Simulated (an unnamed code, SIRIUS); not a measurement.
**Fitting the PBEsol energy curve of TbO2**

```cif
data_structure
_symmetry_space_group_name_H-M 'P 1'
_symmetry_Int_Tables_number 1
_cell_length_a 3.6911
_cell_length_b 3.6911
_cell_length_c 3.6911
_cell_angle_alpha 60.000
_cell_angle_beta 60.000
_cell_angle_gamma 60.000
_cell_volume 35.56
loop_
_atom_site_label
_atom_site_type_symbol
_atom_site_fract_x
_atom_site_fract_y
_atom_site_fract_z
_atom_site_occupancy
Tb1 Tb 0.00000 0.00000 0.00000 1
O1 O 0.75000 0.75000 0.75000 1
O2 O 0.25000 0.25000 0.25000 1
```

The cell was scaled at fixed shape and fractions and run with SIRIUS, all-electron FP-LAPW, apw+lo standard; PBEsol, k mesh 9 × 9 × 9 on the cell of 3 atoms, fermi-dirac occupations of 0.05 eV, collinear spin, ferromagnetic start, no spin-orbit coupling. Energies are those that the program minimises, any entropy of the smearing included. The magnetic state is the one that the start led to, which needn't be the lowest. Plain semilocal runs treat an open f shell poorly.

| V (Å³/atom) | energy over the lowest row (meV/atom) |
| --- | --- |
| 11.1419 | 49.84 |
| 11.3789 | ? |
| 11.6160 | 11.20 |
| 11.8531 | 2.43 |
| 12.0901 | 0.00 |
| 12.3272 | 2.96 |
| 12.5642 | 10.90 |

Fit the third-order Birch-Murnaghan form, give V0, B0 and B′, and predict the energy left open.

With y = (V0/V)^(2/3), E = E0 + (9 V0 B0/16) [(y - 1)³ B′ + (y - 1)² (6 - 4y)]. Least squares through the rows shown give V0 = 12.0759 Å³/atom, E0 = -0.04 meV, B0 = 191.1 GPa (1 eV/Å³ = 160.218 GPa) and B′ = 4.47, with a largest miss of 0.07 meV, so B0 and B′ are loose. At V = 11.3789 the form with these constants gives 26.70 meV; the run gave 26.74 meV an atom. Other set-ups at this level, from all their volumes (Å³/atom, GPa): unnamed code, all-electron LAPW, scalar-relativistic: V0 12.090, B0 189.1.

Wall-clock, with 3 atoms in the input: PBEsol equation of state in the unnamed code, 2.8 min on 4 threads of Intel Xeon Platinum 8375C (Ice Lake). The hosts were shared with other jobs. The unnamed code was a development build.
